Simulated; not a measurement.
Least gaps of 7 solids at two levels of theory, each on its r2SCAN cell, computed with an electronic-structure code; one solid is withheld. DDH-PBE0 takes one over PBE's ε∞ as its share of exact exchange. Hybrids mostly run on coarser meshes. The set is drawn from solids with one anion, without Pb, Bi, Tl or Hg, whose band edges agree at both levels. Spin-unpolarised throughout; all numbers are computed.

```csv
solid,r2SCAN (eV),DDH-PBE0 (eV),"edges, r2SCAN"
TiO2 (P4_2/mnm),2.22,3.00,Γ
BaTiO3 (Amm2),2.66,3.80,T → Γ
Ga2O3 (corundum),3.55,5.13,Γ–S₀ (0.45) → Γ
ZrO2 (P4_2/nmc),4.60,5.80,M–Γ (0.55) → Γ
HfO2 (P2_1/c),4.60,6.02,Γ → Y₂
HfSiO4 (I4_1/amd),6.00,8.06,"Γ → (0.188, 0.302, 1/4)"
```

**Fit a straight line y = a x + b, with x the r2SCAN gap and y the DDH-PBE0 gap.** n = 6, Σx = 23.630, Σy = 31.810, Σx² = 102.926, Σxy = 137.712. Then a = (nΣxy − ΣxΣy)/(nΣx² − (Σx)²) = 1.260 and b = (Σy − aΣx)/n = +0.337 eV. The standard error of a is 0.085, and the residuals are TiO₂ -0.13, BaTiO₃ +0.11, Ga₂O₃ +0.32, ZrO₂ -0.33, HfO₂ -0.11, HfSiO₄ +0.16 eV.

**BaZrO₃ (cubic perovskite) has an r2SCAN gap of 3.73 eV. Predict its DDH-PBE0 gap.** 1.260 × 3.73 + (0.337) = 5.04 eV; the run gives 5.03 eV. The miss, -0.01 eV, is within the scatter of the fitted rows (largest residual 0.33 eV).

**Is the correction a rigid shift, or does it grow with the gap?** The slope, 1.260 ± 0.085, differs from one by more than twice its error, so the correction grows with the gap; a rigid shift would be +1.36 eV. The row-by-row corrections run from +0.78 to +2.06 eV.

No spin-orbit coupling is included; it can move band edges with weight on the heavy atoms by tenths of an eV.

Where an edge lies off the special points, it is a point of the mesh or the k point where a search put PBE's edge or least direct gap, reused for the other functionals, whose own edges may lie a little apart.

Coordinates of k points refer to the reciprocal vectors of the primitive cell of the runs.

The meshes of the hybrids are coarse, so their gaps aren't converged to the digits shown.

Timing: 36 of the runs behind this (inputs of 5 to 12 atoms) took 1.4 s to 6.5 min of wall time each (median 28 s), on 2 to 4 threads of various AMD EPYC, Arm Neoverse and Intel Xeon processors, plus one NVIDIA H100 GPU for one of the runs. Among them: PBE band structure (6 runs), 1.4 to 32 s each on 2 to 4 threads; r2SCAN single point (6 runs), 1.8 to 46 s each on 2 to 4 threads; PBE relaxation (6 runs), 5.8 to 75 s each on 2 to 4 threads; r2SCAN relaxation (6 runs), 5.4 s to 1.8 min each on 2 to 4 threads. The times give a sense of scale, and aren't a controlled comparison. The hosts were shared, and the program was a development build.
